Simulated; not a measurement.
The cell is B6As (R-3m) from a database of computed structures; cell and atoms were relaxed with r2SCAN. The symmetry is R-3m (No. 166, trigonal); a = 6.132 Å, c = 11.898 Å in the conventional setting, 9.22 Å³ an atom. B has 6 B at 1.77–1.90 Å; B has 5 B at 1.73–1.81 Å and 1 As at 2.00 Å; As has 3 B at 2.00 Å and 1 As at 2.39 Å.

```xyz
14
Lattice="3.0659 1.7701 3.9660 -3.0659 1.7701 3.9660 0.0000 -3.5402 3.9660" Properties=species:S:1:pos:R:3 pbc="T T T"
B     0.0000   -1.0971    1.4082
B    -0.9501    0.5485    1.4082
B     1.6832   -0.9718    7.5997
B     0.0000    1.9435    7.5997
B    -1.6832   -0.9718    7.5997
B     1.6832    0.9718    4.2982
B    -1.6832    0.9718    4.2982
B     0.0000   -1.9435    4.2982
B     0.9501   -0.5485   10.4897
B     0.0000    1.0971   10.4897
B    -0.9501   -0.5485   10.4897
B     0.9501    0.5485    1.4082
As    0.0000    0.0000    7.1430
As    0.0000    0.0000    4.7549
```

3 runs of a plane-wave code on this cell differ in the functional (and in the settings that go with it). Levels are in eV from each run's valence top; v1 is the last filled band, c1 the first empty one.

Run A, mean stress 0.0 GPa (compression positive):
```
point     v5     v3     v1    c1    c2    c3
    Γ  -1.36  -0.22  -0.08  4.79  5.09  5.09
    T  -0.86  -0.83   0.00  2.97  3.96  4.04
   H₂  -1.83  -1.29  -0.75  4.06  4.26  4.82
```

Run B, mean stress +1.7 GPa (compression positive):
```
point     v5     v3     v1    c1    c2    c3
    Γ  -1.26  -0.18  -0.02  4.49  4.81  4.81
    T  -0.78  -0.76   0.00  2.72  3.79  3.80
   H₂  -1.71  -1.19  -0.71  3.82  4.02  4.53
```

Run C, mean stress -1.5 GPa (compression positive):
```
point     v5     v3     v1    c1    c2    c3
    Γ  -1.48  -0.34  -0.29  6.04  6.32  6.32
    T  -0.99  -0.92   0.00  4.24  5.32  5.34
   H₂  -1.98  -1.43  -0.81  5.31  5.60  6.12
```

Q: Match the runs to PBE, r2SCAN, PBE0.

A: A is r2SCAN, B is PBE, C is PBE0. In order of the gap: PBE 2.72, r2SCAN 2.88, PBE0 4.10 eV. The stress vanishes for r2SCAN, which relaxed the cell.

The values are computed, spin-unpolarised, and not measurements.

The runs are scalar-relativistic, without spin-orbit coupling.

The program warns that its thresholds are loose for a hybrid's stress.

The meshes of the hybrids are coarse, so their gaps aren't converged to the digits shown.

Wall times with 14 atoms in the input: r2SCAN single point, 11 s; PBE band structure, 27 s; PBE relaxation, 29 s; r2SCAN relaxation, 32 s; PBE0 single point, 98 s. They ran on one NVIDIA H100 GPU, with 2 threads of AMD EPYC 7R13 (Zen 3). Each time covers all that its run computed. The hosts were shared, so the times are rough. The program was a development build.
